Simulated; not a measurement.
Cell and atoms are relaxed with the symmetry kept. Start:

```cif
data_structure
_symmetry_space_group_name_H-M 'R-3:H'
_symmetry_Int_Tables_number 148
_cell_length_a 8.1671
_cell_length_b 8.1671
_cell_length_c 8.2625
_cell_angle_alpha 90.000
_cell_angle_beta 90.000
_cell_angle_gamma 120.000
_cell_volume 477.28
loop_
_atom_site_label
_atom_site_type_symbol
_atom_site_symmetry_multiplicity
_atom_site_Wyckoff_symbol
_atom_site_fract_x
_atom_site_fract_y
_atom_site_fract_z
_atom_site_occupancy
Cs1 Cs 3 b 0.00000 0.00000 0.50000 1
Br1 Br 3 a 0.00000 0.00000 0.00000 1
F1 F 18 f 0.54653 0.81136 0.53158 1
```

Method: DFT PBE, scalar-relativistic, plane waves, PAW.

Cutoff 420 eV; k points 6×6×6 on the computed 8-atom cell (Γ-centred); Gaussian smearing, width 0.02 eV; no spin polarisation.

**Question.** What does it relax to?

**Answer.** The volume increases by 0.48 Å³/atom to 20.37 Å³/atom, and the energy falls by 0.5 meV/atom. Final structure:
```cif
data_structure
_symmetry_space_group_name_H-M 'R-3:H'
_symmetry_Int_Tables_number 148
_cell_length_a 8.2531
_cell_length_b 8.2531
_cell_length_c 8.2869
_cell_angle_alpha 90.000
_cell_angle_beta 90.000
_cell_angle_gamma 120.000
_cell_volume 488.83
loop_
_atom_site_label
_atom_site_type_symbol
_atom_site_symmetry_multiplicity
_atom_site_Wyckoff_symbol
_atom_site_fract_x
_atom_site_fract_y
_atom_site_fract_z
_atom_site_occupancy
Cs1 Cs 3 b 0.00000 0.00000 0.50000 1
Br1 Br 3 a 0.00000 0.00000 0.00000 1
F1 F 18 f 0.54795 0.78753 0.53195 1
```

Cost: a run of the PBE cell relaxation behind this (8 atoms in its input) took 54 s on 4 threads of Arm Neoverse V2, with a peak memory of 0.6 GiB. Launch command: `dft run input.yaml --threads 4 --pin off --max-ram 9216MiB --backend cpu --events-out ev --progress --plain --runs-dir out`. The host was shared, and the program was a development build.
